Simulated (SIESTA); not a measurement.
SnPt under changes of volume

One of the cells (19.814 Å³/atom); the others are scaled copies at fixed shape and fractional positions:

```
CELL_PARAMETERS angstrom
4.10140 0.00000 0.00000
-2.05070 3.55192 0.00000
0.00000 0.00000 5.44050
ATOMIC_POSITIONS crystal
Pt 0.00000 0.00000 0.50000
Pt 0.00000 0.00000 0.00000
Sn 0.66667 0.33333 0.75000
Sn 0.33333 0.66667 0.25000
```

```yaml
Program: SIESTA 5.4.2
Functional: LDA
Potentials_or_basis: PseudoDojo 0.4 standard (LDA files)
Basis: DZP (energy shift 0.003 Ry; two zetas on semicore shells)
Grid_cutoff: 800 Ry
Energy_shift: 0.003 Ry
k_mesh: 8 × 8 × 5
Occupations: fermi-dirac, width 0.05 eV
Spin: no spin polarisation
```

```csv
volume (Å³/atom),energy over the lowest point (meV/atom),pressure (GPa)
18.625,43.04,12.0
19.022,18.90,7.6
19.418,4.97,3.8
19.814,0.00,0.4
20.210,2.88,-2.6
20.607,?,?
21.003,28.64,-7.5
```

Q: What does the run at 20.607 Å³/atom give?

A: Energy over the lowest point 12.75 meV/atom; pressure -5.2 GPa.

Worked out: A Birch-Murnaghan fit of order 3 (a polynomial in V^(-2/3)) to the other rows has its minimum at 19.86 Å³/atom with B0 = V·E''(V) = 157 GPa and B' = 5.4 at fixed shape and positions, which overstates the stiffness. It gives 12.72 meV/atom at 20.607 Å³/atom, against the run's 12.75, and -dE/dV = -5.3 GPa, against -5.2.

Energies are extrapolated to zero smearing.

Caveats: short orbitals over semicore shells can move pressures by several GPa; the basis of atomic orbitals isn't converged, which shifts pressures, moduli and gaps.

Run times: 7 timed runs behind this (LDA single point; inputs of 4 atoms) took 2.3 to 2.6 min of wall time each (median 2.5 min), on one thread of Intel Xeon Platinum 8488C (Sapphire Rapids). Launch command of the longest: `siesta SnPt.fdf > SnPt.out 2>&1`. The hosts were shared with other jobs.
